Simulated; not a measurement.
# SnS: the cost of one run

Program: an electronic-structure code. Level of theory: DFT LDA, scalar-relativistic, plane waves, PAW. These are calculated values, not measurements.

The COD cell was measured well above room temperature, so it is larger than a cold one.

1 further run of the same task is left out (it didn't finish).

## 1. The structure to begin with

The structure is orthorhombic, space group Cmcm (No. 63). Conventional cell: a = 4.148 Å, b = 11.480 Å, c = 4.177 Å, α = 90.00°, β = 90.00°, γ = 90.00°. Sn (site symmetry m2m) is surrounded by 5 S at 2.63 to 2.96 Å. Around S (site symmetry m2m) lie 5 Sn at 2.63 to 2.96 Å.

Coordinates:

```xyz
4
Lattice="2.0740 -5.7400 0.0000 2.0740 5.7400 0.0000 0.0000 0.0000 4.1770" Properties=species:S:1:pos:R:3 pbc="T T T"
Sn    2.0740   -4.3624    1.0442
Sn    2.0740    4.3624    3.1327
S     2.0740   -1.7335    1.0442
S     2.0740    1.7335    3.1327
```

Source of the structure: the Crystallography Open Database.

## 2. Probe: one point at the start

Contents of input.yaml:

```yaml
crystal:
  lattice:
    - [2.074, -5.74, 0.0]
    - [2.074, 5.74, 0.0]
    - [0.0, 0.0, 4.177]
  atoms:
    - { symbol: Sn, position: [0.88, 0.12, 0.25] }
    - { symbol: Sn, position: [0.12, 0.88, 0.75] }
    - { symbol: S, position: [0.651, 0.349, 0.25] }
    - { symbol: S, position: [0.349, 0.651, 0.75] }
basis:
  ecutwfc: 420
kpoints:
  mp_grid: { grid: [6, 6, 4] }
hamiltonian:
  xc: lda
scf:
  occupations: { method: gaussian, width: 0.1 }
output:
  forces: true
  stress: true
  eigenvalues: true
```

The run is started by

```console
$ dft run input.yaml --threads 1 --pin off --max-ram 2560MiB --backend cpu --events-out ev --progress --plain --runs-dir out
```

**Question.** How long does this run take on 1 thread of Intel Xeon at 2.70GHz, shared host, and how much memory does it need?

About 8.9 s, with a peak of 0.4 GiB.
